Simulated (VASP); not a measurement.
The system is MnO.

```
Mn O
1.0
     3.37170    0.00000    0.00000
    -1.68585    2.91998    0.00000
     0.00000    0.00000    5.38550
Mn O
2 2
Direct
  0.33333 0.66667 0.01096
  0.66667 0.33333 0.51096
  0.33333 0.66667 0.37547
  0.66667 0.33333 0.87547
```

Measurements of this composition are mostly on another form, of space group No. 225.

Base run:

| Property | Result |
| --- | --- |
| Program | VASP 6.6.1 |
| Functional | PBEsol |
| Potentials or basis | VASP PAW PBE potentials, release 64 (Mn_pv, O) |
| Cutoff | 520 eV |
| k mesh | 6 × 6 × 4 |
| Occupations | gaussian, width 0.05 eV |
| Spin | no spin polarisation |

Its results: band gap on the k mesh none (metal or under the smearing width); pressure -35.0 GPa; largest force 0.303 eV/Å.

The run is repeated on the same cell with these changes: spin from no spin polarisation to collinear spin, ferrimagnetic start; further incar settings from ALGO = Fast; EDIFF = 1e-07; NBANDS = 27 to ALGO = Normal; EDIFF = 1e-06; NBANDS = 31. What comes out?

Band gap on the k mesh none (metal or under the smearing width); pressure -5.4 GPa; net moment 0.00 μB per cell; site moments Mn +4.21, -4.21; O -0.07, +0.07 μB; largest force 0.050 eV/Å.

Caveats: the PAW data sets were made with another functional, which shifts forces and pressure a little; semilocal functionals often make such compounds metallic where correlation or magnetic order opens a gap, which also shifts bond lengths; the pressure on the cell as given is tens of GPa (some runs).

Of two timed runs behind this (PBEsol single point; inputs of 4 atoms), the shorter took 29 s of wall time and the longer 89 s, on one MPI rank of Intel Xeon Platinum 8488C (Sapphire Rapids). Launch command: `mpirun -np 1 vasp_std > vasp.out`. The hosts were shared with other jobs, which can slow a run.
